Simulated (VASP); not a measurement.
# Mg₃Sb₂: response to an epitaxial strain

Mg₃Sb₂, P-3m1 (no. 164), 5 atoms in the cell. PBE, relaxations at fixed in-plane lattice; PAW potentials Sb, Mg (PBE set).

## Input

INCAR.step1:
```
SYSTEM = Mg3Sb2
PREC = Accurate ; ENCUT = 350
EDIFF = 1E-8 ; ISMEAR = 0
SIGMA = 0.05 ; LREAL = .FALSE.
LASPH = .TRUE. ; NELM = 100
ALGO = Normal ; LWAVE = .FALSE.
LCHARG = .FALSE. ; IBRION = 2
NSW = 60 ; ISIF = 3
EDIFFG = -0.002 ; POTIM = 0.5
KPAR = 4
```

INCAR.step2, as INCAR.step1 but for:
```
- EDIFFG = -0.002
+ EDIFFG = -5E-4
+ LATTICE_CONSTRAINTS = .FALSE. .FALSE. .TRUE.
```

KPOINTS:
```
Automatic mesh
0
Gamma
  8 8 4
  0 0 0
```

POSCAR.step1:
```
Mg3Sb2
1.0
    4.5820000000      0.0000000000      0.0000000000
   -2.2910000000      3.9681284000      0.0000000000
    0.0000000000      0.0000000000      7.2440000000
Sb Mg
2 3
Direct
    0.6666666700      0.3333333300      0.7650000000
    0.3333333300      0.6666666700      0.2350000000
    0.0000000000      0.0000000000      0.0000000000
    0.6666666700      0.3333333300      0.3700000000
    0.3333333300      0.6666666700      0.6300000000
```

POSCAR.step2:
```
Mg3Sb2
1.0
    4.5972684056      0.0000000000      0.0000000000
   -2.2986342028      3.9813512272      0.0000000000
    0.0000000000      0.0000000000      7.2702020608
Sb Mg
2 3
Direct
    0.6666666700      0.3333333300      0.7746869590
    0.3333333300      0.6666666700      0.2253130410
    0.0000000000      0.0000000000      0.0000000000
    0.6666666700      0.3333333300      0.3679009515
    0.3333333300      0.6666666700      0.6320990485
```

POSCAR.step4:
```
Mg3Sb2
1.0
    4.5512957216      0.0000000000      0.0000000000
   -2.2756478608      3.9415377149      0.0000000000
    0.0000000000      0.0000000000      7.2702020608
Sb Mg
2 3
Direct
    0.6666666700      0.3333333300      0.7746869590
    0.3333333300      0.6666666700      0.2253130410
    0.0000000000      0.0000000000      0.0000000000
    0.6666666700      0.3333333300      0.3679009515
    0.3333333300      0.6666666700      0.6320990485
```

POSCAR.step6:
```
Mg3Sb2
1.0
    4.5742820636      0.0000000000      0.0000000000
   -2.2871410318      3.9614444710      0.0000000000
    0.0000000000      0.0000000000      7.2702020608
Sb Mg
2 3
Direct
    0.6666666700      0.3333333300      0.7746869590
    0.3333333300      0.6666666700      0.2253130410
    0.0000000000      0.0000000000      0.0000000000
    0.6666666700      0.3333333300      0.3679009515
    0.3333333300      0.6666666700      0.6320990485
```

POSCAR.step8:
```
Mg3Sb2
1.0
    4.6202547477      0.0000000000      0.0000000000
   -2.3101273738      4.0012579833      0.0000000000
    0.0000000000      0.0000000000      7.2702020608
Sb Mg
2 3
Direct
    0.6666666700      0.3333333300      0.7746869590
    0.3333333300      0.6666666700      0.2253130410
    0.0000000000      0.0000000000      0.0000000000
    0.6666666700      0.3333333300      0.3679009515
    0.3333333300      0.6666666700      0.6320990485
```

POSCAR.step10:
```
Mg3Sb2
1.0
    4.6432410897      0.0000000000      0.0000000000
   -2.3216205448      4.0211647394      0.0000000000
    0.0000000000      0.0000000000      7.2702020608
Sb Mg
2 3
Direct
    0.6666666700      0.3333333300      0.7746869590
    0.3333333300      0.6666666700      0.2253130410
    0.0000000000      0.0000000000      0.0000000000
    0.6666666700      0.3333333300      0.3679009515
    0.3333333300      0.6666666700      0.6320990485
```

Commands (each step's output is kept before the next begins):
```
cat potpaw_PBE.64/Sb/POTCAR potpaw_PBE.64/Mg/POTCAR > POTCAR
cp INCAR.step1 INCAR
cp POSCAR.step1 POSCAR
mpirun -np 4 vasp_std > vasp.out
# POSCAR: the relaxed cell with a and b scaled by 1
cp INCAR.step2 INCAR
cp POSCAR.step2 POSCAR
mpirun -np 4 vasp_std > vasp.out
cp CONTCAR POSCAR
mpirun -np 4 vasp_std > vasp.out
# POSCAR: the relaxed cell with a and b scaled by 0.99
cp POSCAR.step4 POSCAR
mpirun -np 4 vasp_std > vasp.out
cp CONTCAR POSCAR
mpirun -np 4 vasp_std > vasp.out
# POSCAR: the relaxed cell with a and b scaled by 0.995
cp POSCAR.step6 POSCAR
mpirun -np 4 vasp_std > vasp.out
cp CONTCAR POSCAR
mpirun -np 4 vasp_std > vasp.out
# POSCAR: the relaxed cell with a and b scaled by 1.005
cp POSCAR.step8 POSCAR
mpirun -np 4 vasp_std > vasp.out
cp CONTCAR POSCAR
mpirun -np 4 vasp_std > vasp.out
# POSCAR: the relaxed cell with a and b scaled by 1.01
cp POSCAR.step10 POSCAR
mpirun -np 4 vasp_std > vasp.out
cp CONTCAR POSCAR
mpirun -np 4 vasp_std > vasp.out
```

## Result

- d ln c / d ln a, c relaxed at each in-plane lattice: -0.55
- Biaxial modulus (GPa): 97

Cells held at set in-plane strains, c relaxed:

| In-plane strain (%) | c (Å) | In-plane stress (GPa, compression positive) | Energy (meV/atom) | Gap on the mesh (eV) |
|---|---|---|---|---|
| -1.0 | 7.3111 | 1.01 | 1.6 | 0.32 |
| -0.5 | 7.2911 | 0.49 | 0.4 | 0.27 |
| 0.0 | 7.2715 | -0.01 | 0.0 | 0.22 |
| 0.5 | 7.2513 | -0.49 | 0.4 | 0.17 |
| 1.0 | 7.2309 | -0.94 | 1.6 | 0.12 |

VASP 6.6.1 took 626 s on 4 cores (Intel Xeon Platinum 8488C (Sapphire Rapids)), a shared host.
